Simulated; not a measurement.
**GaP (F-43m): Sc in place of Ga**

Aim: put Sc in place of Ga into a supercell of GaP (F-43m) with 32 atoms, relax the atoms and find what it costs and how the neighbours respond.

Method: DFT PBEsol, scalar-relativistic, plane waves, PAW.

3 further runs of the same task are left out: 3 set aside as unsound or not needed.

### Step 1. The system as given

The cell holds 32 atoms (Ga15P16Sc): a = 9.420 Å, b = 9.420 Å, c = 9.420 Å, α = 109.47°, β = 109.47°, γ = 109.47°.

The coordinates of this cell stand in the input of its own run.

The host was relaxed before at PBEsol: a = 5.438 Å, b = 5.438 Å, c = 5.438 Å, α = 90.00°, β = 90.00°, γ = 90.00° (conventional cell), 20.106 Å³/atom.

Places, in fractions of the supercell: Sc in place of Ga at (0.250, 0.250, 0.500). The start keeps the symmetry of the ideal site.

Earlier runs gave the host's free energy in this supercell, -71744.884 eV, its gap, 1.45 eV.

### Step 2. Charge 0, atoms relaxed

input.yaml reads:

```yaml
crystal:
  lattice:
    - [5.4384489087, -5.4384489087, 5.4384489087]
    - [-5.4384489087, 5.4384489087, 5.4384489087]
    - [-5.4384489087, -5.4384489087, -5.4384489087]
  atoms:
    - { symbol: Sc, position: [0.25, 0.25, 0.5] }
    - { symbol: Ga, position: [0.5, 0.25, 0.25] }
    - { symbol: Ga, position: [0.75, 0.25, 0.0] }
    - { symbol: Ga, position: [0.0, 0.5, 0.5] }
    - { symbol: Ga, position: [0.25, 0.5, 0.25] }
    - { symbol: Ga, position: [0.0, 0.25, 0.75] }
    - { symbol: Ga, position: [0.75, 0.75, 0.5] }
    - { symbol: Ga, position: [0.5, 0.5, 0.0] }
    - { symbol: Ga, position: [0.75, 0.5, 0.75] }
    - { symbol: Ga, position: [0.0, 0.75, 0.25] }
    - { symbol: Ga, position: [0.5, 0.0, 0.5] }
    - { symbol: Ga, position: [0.25, 0.75, 0.0] }
    - { symbol: Ga, position: [0.75, 0.0, 0.25] }
    - { symbol: Ga, position: [0.5, 0.75, 0.75] }
    - { symbol: Ga, position: [0.0, 0.0, 0.0] }
    - { symbol: Ga, position: [0.25, 0.0, 0.75] }
    - { symbol: P, position: [0.25, 0.0, 0.5] }
    - { symbol: P, position: [0.5, 0.0, 0.25] }
    - { symbol: P, position: [0.75, 0.0, 0.0] }
    - { symbol: P, position: [0.0, 0.25, 0.5] }
    - { symbol: P, position: [0.25, 0.25, 0.25] }
    - { symbol: P, position: [0.0, 0.0, 0.75] }
    - { symbol: P, position: [0.75, 0.5, 0.5] }
    - { symbol: P, position: [0.5, 0.25, 0.0] }
    - { symbol: P, position: [0.75, 0.25, 0.75] }
    - { symbol: P, position: [0.0, 0.5, 0.25] }
    - { symbol: P, position: [0.5, 0.75, 0.5] }
    - { symbol: P, position: [0.25, 0.5, 0.0] }
    - { symbol: P, position: [0.75, 0.75, 0.25] }
    - { symbol: P, position: [0.5, 0.5, 0.75] }
    - { symbol: P, position: [0.0, 0.75, 0.0] }
    - { symbol: P, position: [0.25, 0.75, 0.75] }
  host:
    lattice:
      - [0.0, 2.7192244544, 2.7192244544]
      - [2.7192244544, 0.0, 2.7192244544]
      - [2.7192244544, 2.7192244544, 0.0]
    atoms:
      - { symbol: Ga, position: [0.0, 0.0, 0.0] }
      - { symbol: P, position: [0.25, 0.25, 0.25] }
basis:
  ecutwfc: 420
  xc_grid: 2
kpoints:
  mp_grid: { grid: [2, 2, 2], shift: [0.5, 0.5, 0.5] }
hamiltonian:
  xc: pbesol
scf:
  occupations: { method: gaussian, width: 0.02 }
output:
  forces: true
  stress: false
  eigenvalues: true
  charged_corrections: { defect_position: [0.25, 0.25, 0.5] }
  write_density: true
  write_potential: true
  elf: true
  volumetric_format: npy
relax:
  adjacent_minimum: "off"
  f_tol: 0.03
  max_steps: 40
```

Launch:

```console
$ dft run input.yaml --threads 8 --pin off --max-ram 16384MiB --backend cpu --events-out ev --progress --plain --runs-dir out
```

The log of the run:

```text
Warning: RAYON_NUM_THREADS=8 ignored (pool sized by the plan → 8); use --threads N
Engine: dft, aarch64-unknown-linux-gnu
Pseudopotentials: kind: paw
Pseudopotential: Sc, paw, valence charge 11, recommended cutoff 420 eV (normal), Sc.paw
Pseudopotential: Ga, paw, valence charge 13, recommended cutoff 420 eV (normal), Ga.paw
Pseudopotential: P, paw, valence charge 5, recommended cutoff 420 eV (normal), P.paw
Functional definition: PBEsol
  exchange = pbesol_x
  correlation = pbesol_c
Crystal: 32 atoms, lattice volume = 643.406 Å³
Basis set: ecut = 420 eV, 12623 PW (Γ), exchange–correlation on 128×128×128 points (8 copies of the dense FFT grid, shifted against one another)
Bands: 175, of which v1, the nominal top of the filled ones, is band 143 counted from 1 (142 counted from 0)
Symmetry: 24 space group operations
Space group: I-43m (ITA 217), of the structure as read, at distance tolerance 8.6e-5 Å
k-points: 2 of 8 (time reversal used)
Non-local potential: Sc, projectors of the file, l = 0: 3, l = 1: 2, l = 2: 3, l = 3: 1
Non-local potential: Ga, projectors of the file, l = 0: 2, l = 1: 2, l = 2: 3, l = 3: 1
Non-local potential: P, projectors of the file, l = 0: 2, l = 1: 2, l = 2: 2
PAW form: soft (Blöchl's): semilocal exchange-correlation on the pseudo side does not see the compensation charge
PAW frozen core: Sc, regenerated for the run's functional, and the local potential with it (the file was generated under x = pbe(κ = 0.804, μ = 0.2195149727645171), c = pbe(β = 0.06672455060314922))
PAW frozen core: Ga, regenerated for the run's functional, and the local potential with it (the file was generated under x = pbe(κ = 0.804, μ = 0.2195149727645171), c = pbe(β = 0.06672455060314922))
PAW frozen core: P, regenerated for the run's functional, and the local potential with it (the file was generated under x = pbe(κ = 0.804, μ = 0.2195149727645171), c = pbe(β = 0.06672455060314922))
PAW one-centre angular grid: Sc, 590 points (default); XC on 64 Gauss nodes
PAW one-centre angular grid: Ga, 590 points (default); XC on 64 Gauss nodes
PAW one-centre angular grid: P, 110 points (default); XC on 64 Gauss nodes
Initial density: superposition of atomic densities (neutral atoms: chi_scale 0, normalization atom), corrected by the library's trained network
Initial wavefunctions: pseudopotential atomic-orbital guess
Functional: x = pbesol(κ = 0.804, μ = 0.12345679012345678), c = pbesol(β = 0.046)
SCF iter   1: F=—  HF=-70112.964943 eV  |F-HF|=—  |Δ(HF+E_count)|=         —  Δρ=4.85e-3  dr2=2.37e-1  ethr=1.77e-3  ⟨swp⟩=8.0  Hψ=1678  notcnv=0  defer=4
preconditioner: auto → Resta (q_TF=auto, 2.383 Å⁻¹)  ε∞=4.3  [insulator: Δε(μ)=2.010 eV  Ē_g=13.505 eV  σ=0.020 eV  W_gap=1.00  n_scr=140 (ndim 8)  ℏωp=24.4 eV  f_vac=0.009  D(μ)=0.00/eV (n_scr^D=0)  ε∞_Penn≈4.3]
SCF iter   2: F=—  HF=-70112.904751 eV  |F-HF|=—  |Δ(HF+E_count)|=   6.02e-2  Δρ=2.42e-3  dr2=7.32e-2  ethr=8.30e-5  ⟨swp⟩=2.0  Hψ=493  notcnv=0  defer=49
SCF iter   3: F=—  HF=-70112.891760 eV  |F-HF|=—  |Δ(HF+E_count)|=   1.30e-2  Δρ=9.91e-4  dr2=5.09e-3  ethr=2.56e-5  ⟨swp⟩=3.0  Hψ=566  notcnv=0  defer=49
SCF iter   4: F=—  HF=-70112.887850 eV  |F-HF|=—  |Δ(HF+E_count)|=   3.91e-3  Δρ=3.15e-4  dr2=7.83e-4  ethr=1.78e-6  ⟨swp⟩=2.0  Hψ=629  notcnv=0  defer=49
SCF iter   5: F=—  HF=-70112.888261 eV  |F-HF|=—  |Δ(HF+E_count)|=   4.12e-4  Δρ=8.20e-5  dr2=5.50e-5  ethr=2.74e-7  ⟨swp⟩=2.0  Hψ=429  notcnv=0  defer=49
SCF iter   6: F=-70112.888306 eV  HF=-70112.888305 eV  |F-HF|=1.41e-6  |Δ(HF+E_count)|=   4.36e-5  Δρ=1.42e-5  dr2=1.24e-6  ethr=7.87e-9  ⟨swp⟩=20.5  Hψ=3638  notcnv=0
SCF 1 converged in 6 iterations: F = -70112.888306 eV  dr2 = 1.24e-6
relax step   1: F+E_penalty+E_count = -70112.88830629 eV  Δ(F+E_penalty+E_count) = +0.000e0 eV  max|allowed force component| = 1.070e0 eV/Å  Δτ_max = 0.0000 Å  (6 SCF iters, dr2 threshold 2.25e-5 eV, accepted)
Initial density: handed on by an earlier stage of this run
Initial wavefunctions: those handed on with the density
iter 1 solved again at ethr=2.87e-4 eV; its pass at ethr=3.10e-3 eV (dr2=8.22e-1 eV) is discarded
SCF iter   1: F=—  HF=-70113.549666 eV  |F-HF|=—  |Δ(HF+E_count)|=         —  Δρ=7.03e-3  dr2=8.31e-1  ethr=2.87e-4  ⟨swp⟩=1.5  Hψ=1077  notcnv=0  defer=53
preconditioner: auto → Resta (q_TF=auto, 2.383 Å⁻¹)  ε∞=4.2  [insulator: Δε(μ)=2.063 eV  Ē_g=13.560 eV  σ=0.020 eV  W_gap=1.00  n_scr=140 (ndim 8)  ℏωp=24.4 eV  f_vac=0.002  D(μ)=0.00/eV (n_scr^D=0)  ε∞_Penn≈4.2]
SCF iter   2: F=—  HF=-70113.426719 eV  |F-HF|=—  |Δ(HF+E_count)|=   1.23e-1  Δρ=3.29e-3  dr2=1.65e-1  ethr=2.87e-4  ⟨swp⟩=3.5  Hψ=388  notcnv=0  defer=53
SCF iter   3: F=—  HF=-70113.397952 eV  |F-HF|=—  |Δ(HF+E_count)|=   2.88e-2  Δρ=4.71e-4  dr2=1.25e-3  ethr=5.78e-5  ⟨swp⟩=4.5  Hψ=537  notcnv=0  defer=53
SCF iter   4: F=—  HF=-70113.398069 eV  |F-HF|=—  |Δ(HF+E_count)|=   1.16e-4  Δρ=1.99e-4  dr2=2.28e-4  ethr=4.38e-7  ⟨swp⟩=2.0  Hψ=674  notcnv=0  defer=53
SCF iter   5: F=—  HF=-70113.397923 eV  |F-HF|=—  |Δ(HF+E_count)|=   1.46e-4  Δρ=6.34e-5  dr2=3.87e-5  ethr=7.96e-8  ⟨swp⟩=2.0  Hψ=575  notcnv=0  defer=53
SCF iter   6: F=-70113.397920 eV  HF=-70113.397919 eV  |F-HF|=7.49e-7  |Δ(HF+E_count)|=   3.52e-6  Δρ=2.13e-5  dr2=3.61e-6  ethr=1.35e-8  ⟨swp⟩=22.5  Hψ=3601  notcnv=0
SCF 2 converged in 6 iterations: F = -70113.397920 eV  dr2 = 3.61e-6
relax step   2: F+E_penalty+E_count = -70113.39792018 eV  Δ(F+E_penalty+E_count) = -5.096e-1 eV  max|allowed force component| = 7.913e-2 eV/Å  Δτ_max = 0.1307 Å  (6 SCF iters, dr2 threshold 7.15e-5 eV, accepted)
SCF iter   1: F=—  HF=-70113.403869 eV  |F-HF|=—  |Δ(HF+E_count)|=         —  Δρ=5.67e-4  dr2=6.39e-3  ethr=2.40e-5  ⟨swp⟩=3.5  Hψ=572  notcnv=0  defer=53
preconditioner: auto → Resta (q_TF=auto, 2.383 Å⁻¹)  ε∞=4.3  [insulator: Δε(μ)=2.011 eV  Ē_g=13.488 eV  σ=0.020 eV  W_gap=1.00  n_scr=140 (ndim 8)  ℏωp=24.4 eV  f_vac=0.002  D(μ)=0.00/eV (n_scr^D=0)  ε∞_Penn≈4.3]
SCF iter   2: F=—  HF=-70113.403110 eV  |F-HF|=—  |Δ(HF+E_count)|=   7.59e-4  Δρ=2.78e-4  dr2=1.41e-3  ethr=2.23e-6  ⟨swp⟩=1.5  Hψ=419  notcnv=0  defer=53
SCF iter   3: F=—  HF=-70113.402874 eV  |F-HF|=—  |Δ(HF+E_count)|=   2.36e-4  Δρ=3.90e-5  dr2=1.40e-5  ethr=4.93e-7  ⟨swp⟩=2.5  Hψ=381  notcnv=0  defer=53
SCF iter   4: F=—  HF=-70113.403113 eV  |F-HF|=—  |Δ(HF+E_count)|=   2.39e-4  Δρ=1.71e-5  dr2=1.96e-6  ethr=4.90e-9  ⟨swp⟩=3.0  Hψ=608  notcnv=0  defer=53
SCF iter   5: F=—  HF=-70113.403112 eV  |F-HF|=—  |Δ(HF+E_count)|=   1.05e-6  Δρ=6.55e-6  dr2=3.42e-7  ethr=6.85e-10  ⟨swp⟩=2.0  Hψ=575  notcnv=0  defer=53
SCF iter   6: F=-70113.403112 eV  HF=-70113.403112 eV  |F-HF|=7.76e-9  |Δ(HF+E_count)|=   2.62e-8  Δρ=1.86e-6  dr2=4.27e-8  ethr=3.50e-11  ⟨swp⟩=18.5  Hψ=2785  notcnv=0
SCF 3 converged in 6 iterations: F = -70113.403112 eV  dr2 = 4.27e-8
relax step   3: F+E_penalty+E_count = -70113.40311183 eV  Δ(F+E_penalty+E_count) = -5.192e-3 eV  max|allowed force component| = 1.011e-2 eV/Å  Δτ_max = 0.0111 Å  (6 SCF iters, accepted)
SCF converged after 6 iterations
Free energy (F): -70113.403112 eV
Harris-Foulkes:  -70113.403112 eV  (|F-HF|=7.76e-9)
Internal energy: -70113.403112 eV  (E = F + TS)
E sigma→0 (E₀):  -70113.403112 eV
Fermi energy:    7.549828 eV
--- Per-component energies (eV) ---
  E_band       = -1041.966851
  E_kinetic    = 3134.088843
  E_local      = -34065.319618  (includes V_loc(G=0)·N_el)
  E_nonlocal   = 7021.027666
  E_hartree    = 15627.257604
  E_xc         = -2114.692903
  E_vxc        = -1981.186820  (∫ρ·V_xc dr)
  E_paw        = -39040.384654  (= ΣΔE_a)
  E_vpaw       = -6405.097535  (= ΣTr[D̂ρ^β])
  E_aug_tail   = -0.001570  (compensation charges beyond the density's cutoff)
  E_ewald      = -20689.189710
  E_core_change = 13.811229  (= ΣΔE_core)
  E_smearing   = -0.000000  (= −TS)
  E_closure    = 0.000000  (closes the sum)
  Σ components = -70113.403112   (vs F -70113.403112, Δ=0.00e0)
--- Forces (eV/Å), atoms counted from 1 ---
  atom   1  Sc    -0.00000000    -0.00000000    -0.00000000
  atom   2  Ga    -0.01010656     0.00826218    -0.01010656
  atom   3  Ga     0.00000000    -0.00000000    -0.00000000
  atom   4  Ga     0.01010656    -0.01010656    -0.00826218
  atom   5  Ga     0.00826218    -0.01010656    -0.01010656
  atom   6  Ga     0.01010656     0.00826218     0.01010656
  atom   7  Ga     0.00000000     0.00000000    -0.00000000
  atom   8  Ga     0.01010656     0.01010656     0.00826218
  atom   9  Ga    -0.00826218     0.01010656    -0.01010656
  atom  10  Ga    -0.01010656    -0.00826218     0.01010656
  atom  11  Ga    -0.01010656     0.01010656    -0.00826218
  atom  12  Ga     0.00000000    -0.00000000     0.00000000
```

(Continued in part 2 of 2.)

Timing: 4 of the runs behind this (inputs of 2 to 32 atoms) took 1.5 to 23 s of wall time each, on 8 threads of Arm Neoverse V1. For example: PBEsol cell relaxation (2 atoms), 1.8 s; PBEsol single point (32 atoms), 5.2 s; PBEsol relaxation (32 atoms), 23 s. This isn't a like-for-like benchmark. The machines were shared with other jobs. The program was a development build.
